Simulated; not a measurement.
Computed with DFT PBE, scalar-relativistic, plane waves, PAW. All cells share a 420 eV cutoff and Γ-centred k meshes spaced at most about 0.3 Å⁻¹ (about 0.25 or finer for metals, 2π included). No spin polarisation.

Temperature and zero-point effects are left out.

Two forms of ZrC were relaxed alike.

1.

```
Zr C
1.0
     0.00000    2.35441    2.35441
     2.35441    0.00000    2.35441
     2.35441    2.35441    0.00000
Zr C
1 1
Direct
  0.00000 0.00000 0.00000
  0.50000 0.50000 0.50000
```

2.

```
Zr C
1.0
     3.31078    0.00000    0.00000
    -1.65539    2.86722    0.00000
     0.00000    0.00000   11.36036
Zr C
4 4
Direct
  0.66667 0.33333 0.88062
  0.33333 0.66667 0.11938
  0.33333 0.66667 0.38062
  0.66667 0.33333 0.61938
  0.00000 0.00000 0.00000
  0.00000 0.00000 0.50000
  0.66667 0.33333 0.25000
  0.33333 0.66667 0.75000
```

Question: Which form is favoured at zero pressure, and by what margin per atom?

Answer: Cell 1 is lower, by 292 meV/atom. Cell 1 has the rock salt type, space group Fm-3m (No. 225), 13.1 Å³/atom and no gap on its mesh; cell 2 has space group P6_3/mmc (No. 194), 13.5 Å³/atom and no gap. Counting C atoms around Zr (those within 1.25 times the shortest such distance or 1.15 times the sum of covalent radii), cell 1 and cell 2 both have Zr 6. The denser one is the lower, and pressure would at first widen the difference. Origin: cell 1, reached from a cell as deposited in COD, among other starts; cell 2, invented.

Cells relaxed within their symmetry can be saddle points.
